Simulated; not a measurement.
A first try at a band structure of Te2Mo, space group P-6m2, using the program, Python API.

`bands_te2mo.py`:
```python
'''Band structure of Te2Mo.'''

from dataclasses import dataclass

import dft as az
import matplotlib.pyplot as plt
import numpy as np
from pymatgen.core import Lattice, Structure
from pymatgen.io.ase import AseAtomsAdaptor


@dataclass
class Options:
    cutoff_ev: int = 470
    kspacing: float = 0.4
    functional: str = 'pbesol'
    filling: str = 'fermi_dirac'
    extra_bands: int = 8


settings = Options()

pmg_structure = Structure(
    Lattice([[3.56023, 0.0, 0.0], [-1.78012, 3.08325, 0.0], [0.0, 0.0, 17.52406]]),
    ['Te', 'Te', 'Mo'],
    [
        [1 / 3, 2 / 3, 0.89786],
        [1 / 3, 2 / 3, 0.10214],
        [0.0, 0.0, 0.0],
    ],
)
xtal = az.Crystal.from_ase(AseAtomsAdaptor.get_atoms(pmg_structure))

# high-symmetry points in fractions of the reciprocal vectors
path = [
    ('G', (0.0, 0.0, 0.0)),
    ('M', (0.5, 0.0, 0.0)),
    ('K', (0.33333, 0.33333, 0.0)),
    ('G', (0.0, 0.0, 0.0)),
    ('A', (0.0, 0.0, 0.5)),
    ('L', (0.5, 0.0, 0.5)),
]
model = (
    xtal.calculation()
    .basis(settings.cutoff_ev)
    .kpoints(spacing=settings.kspacing, center='monkhorst-pack')
    .functional(settings.functional)
    .occupations(settings.filling, width=100 * az.meV)
    .band_structure([point for _, point in path], intervals=6)
    .scf(extra_bands=settings.extra_bands)
)
session = model.session()
planned = session.plan(threads=1)
result = planned.execute()
r = result.report

print(f'free energy      {r["free_energy_ev"]:.5f} eV')
print(f'per atom         {r["free_energy_ev"] / len(result.lattice.sites):.5f} eV')
print(f'SCF iterations   {r["n_iterations"]}  (converged: {r["converged"]})')

bands = result.band_structure()
fermi = bands.fermi_energy_ev
print(f'zero of the bands: {fermi:.3f} eV, the Fermi level found on the SCF mesh')
reciprocal = 2 * np.pi * np.linalg.inv(result.lattice.cell_ang).T
steps = np.linalg.norm(np.diff(bands.kpoints_frac @ reciprocal, axis=0), axis=1)
distance = np.concatenate([[0], np.cumsum(steps)])
fig, ax = plt.subplots(figsize=(5, 4))
for channel, colour in zip(bands.channels, ('C0', 'C3')):
    ax.plot(distance, channel.eigenvalues_ev - fermi, colour, lw=1)
ax.set_xticks(distance[::6], [label for label, _ in path])
ax.set(ylim=(-8, 8), ylabel='E - E_F (eV)', xlim=(0, distance[-1]))
ax.grid(axis='x')
fig.savefig('bands.png', dpi=100)
first = bands.channels[0].eigenvalues_ev - fermi
near = np.argsort(np.abs(first.mean(axis=0)))[:4]
for band in sorted(near):
    print(f'band {band + 1}: {first[:, band].min():.3f} to {first[:, band].max():.3f} eV')
```

```console
$ python bands_te2mo.py
Traceback (most recent call last):
  File "bands_te2mo.py", line 52, in <module>
    session = model.session()
  ...
dft.errors.InputError: .kpoints: center="monkhorst-pack" beside spacing= or density=, whose divisions the engine derives: the centring is half a step where a division is even and none where it is odd, and no deck key says so. Give the divisions (mesh= or length=), or center="gamma", with shift=0.5 for a mesh half a step off Γ  [kpoints.mp_grid.shift]
```
(Library frames cut from the traceback.)

Find the fault and give the corrected script.

The fault: a Monkhorst-Pack centre can't go with a spacing. The correction:

```diff
--- before
+++ after
@@ -14,3 +14,3 @@
     cutoff_ev: int = 470
-    kspacing: float = 0.4
+    mesh: tuple[int, ...] = (9, 9, 2)
     functional: str = 'pbesol'
@@ -45,3 +45,3 @@
     .basis(settings.cutoff_ev)
-    .kpoints(spacing=settings.kspacing, center='monkhorst-pack')
+    .kpoints(mesh=settings.mesh)
     .functional(settings.functional)
```

The mended script runs so:

`python bands_te2mo.py` gives:
```text
free energy      -18701.24877 eV
per atom         -6233.74959 eV
SCF iterations   7  (converged: True)
zero of the bands: 2.226 eV, the Fermi level found on the SCF mesh
band 22: -2.194 to -1.148 eV
band 23: -1.275 to -0.534 eV
band 24: 0.515 to 2.527 eV
band 25: 1.110 to 2.527 eV
```

Total energies depend on the potentials; only differences at equal settings carry meaning. The cell holds layers, chains or clusters in vacuum, no bulk phase. The computed bands are complete only to about 5.6 eV above the Fermi level. An opening on this mesh may only mean that it misses a point where bands touch. Points of the mesh across the vacuum add cost only. Legs of the path along the vacuum direction only repeat the in-plane bands. This cell is a computed structure, which may not be the phase found in nature. Gaps and levels are Kohn-Sham values on a finite set of k-points, without spin-orbit coupling. It ran for 23 s on 1 thread of Arm Neoverse V2, on a shared host, peak memory 0.59 GiB.
